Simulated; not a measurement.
Computed with DFT PBE, scalar-relativistic, plane waves, PAW.

Settings: cutoff 420 eV, Γ-centred mesh 10×10×10 on the computed 3-atom cell, Gaussian smearing of 0.10 eV; no spin polarisation.

```xyz
3
Lattice="4.2158 0.0000 -0.0794 -2.1079 3.5183 0.0397 -0.0792 0.0000 4.1138" Properties=species:S:1:pos:R:3 pbc="T T T"
Y     0.0000   -0.1762    0.0000
Zn   -0.0396    2.5343    2.0569
Si    2.0683    1.1601    2.0172
```

(1) Is this geometry at equilibrium? Which atom feels the largest force?

(2) Give all forces and the stress.

## Answers

(1) It isn't. Atom 2 (Zn) feels (0.00, -3.08, 0.00) eV/Å, 3.081 eV/Å in size.

(2)
```json
{"atom": "Y1", "Fx": "0.000", "Fy": "0.980", "Fz": "0.000"}
{"atom": "Zn2", "Fx": "0.000", "Fy": "-3.081", "Fz": "0.000"}
{"atom": "Si3", "Fx": "0.000", "Fy": "2.101", "Fz": "0.000"}
```
Stress (GPa, compression positive):
```
-5.05  0.00  2.35
 0.00  8.13  0.00
 2.35  0.00 -0.59
```

The PBE single point behind this (3 atoms in its input) took 51 s of wall time on one thread (processor not recorded). Launch command: `dft run input.yaml --threads 1 --pin off --max-ram 1331MiB --backend cpu --events-out ev --progress --plain --runs-dir out`. The program was a development build.
